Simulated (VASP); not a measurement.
Wanted: the native input for a VASP 6.6.1 run.

* Task: relaxation of cell and atoms
* Functional: PBE
* Potentials or basis: VASP PAW PBE potentials, release 64 (Ni, O)
* Cutoff: 600 eV
* k mesh: 8 × 8 × 5
* Occupations: fermi-dirac, width 0.05 eV
* Spin: collinear spin, ferromagnetic start
* Starting moments: [1.0, 0.0, 0.0] μB
* Target pressure: 2 GPa
* Further INCAR settings: ALGO = Fast; EDIFF = 1e-06; IBRION = 2; EDIFFG = -0.02; NSW = 60; ISIF = 3
* Target pressure: 2 GPa

The structure of NiO2 lies in POSCAR:

```
NiO2
1.0
    2.7987818650      0.0000000000      0.0000000000
   -1.3993909325      2.4238161948      0.0000000000
    0.0000000000      0.0000000000      4.6182730000
Ni O
1 2
Direct
    0.0000000000      0.0000000000      0.5000000000
    0.3333333333      0.6666666667      0.2939610000
    0.6666666667      0.3333333333      0.7060390000
```

The cell comes from a database or a generator and needn't be the stable form of this composition.

The input as run:

INCAR

```
SYSTEM = NiO2
PREC     = Accurate       ! precision mode
ENCUT    = 600            ! plane-wave cutoff, eV
EDIFF    = 1E-6           ! SCF threshold, eV
ISMEAR   = -1             ! smearing method
SIGMA    = 0.05           ! smearing width, eV
LREAL    = .False.        ! projectors in reciprocal space
LASPH    = .True.         ! aspherical terms in the spheres
NELM     = 150            ! most SCF steps
ALGO     = Fast           ! electronic algorithm
ISIF     = 3              ! what is computed and relaxed
LWAVE    = .False.        ! write WAVECAR
LCHARG   = .False.        ! write CHGCAR
ISPIN    = 2              ! spin polarisation
MAGMOM   = 1 0 0          ! initial moments
LORBIT   = 11             ! projections on sites
LMAXMIX  = 4              ! l up to which the mixer works
GGA      = PE             ! functional
IBRION   = 2              ! ionic algorithm
NSW      = 60             ! ionic steps
EDIFFG   = -0.02          ! ionic threshold
PSTRESS  = 20
```

KPOINTS

```
Automatic mesh
0
Gamma
  8 8 5
  0 0 0
```

Potentials or basis: VASP PAW PBE potentials, release 64 (Ni, O).

Command:

```console
$ cat potpaw_PBE.64/Ni/POTCAR potpaw_PBE.64/O/POTCAR > POTCAR
$ mpirun -np 1 vasp_std > vasp.out
```

It gave:

- Relaxed volume: 10.30 Å³/atom
- Relaxed cell: a = 2.816 Å, b = 2.816 Å, c = 4.499 Å, α = 90.00°, β = 90.00°, γ = 120.00°
- Space group after relaxing (to 0.05 Å): P-3m1 (No. 164)
- Energy change on relaxing (the enthalpy is what falls): +0.3 meV/atom
- Ionic steps: 28
- Pressure after relaxing: 2.0 GPa
- Band gap on the k mesh: 0.94 eV, indirect (least direct gap 1.15 eV)
- Net moment: 0.00 μB per cell
- Valence electrons inside the program's atomic spheres: Ni 9.48; O 4.91

Caveat: the cell is relaxed towards a set pressure, so the enthalpy falls and the energy may rise; an odd mesh through Γ misses points on the zone boundary, where band edges often lie.

Wall time 12 min on 1 thread of AMD EPYC 7R43 64-Core Processor (Zen 3), with other jobs on the host, peak memory 0.17 GiB.
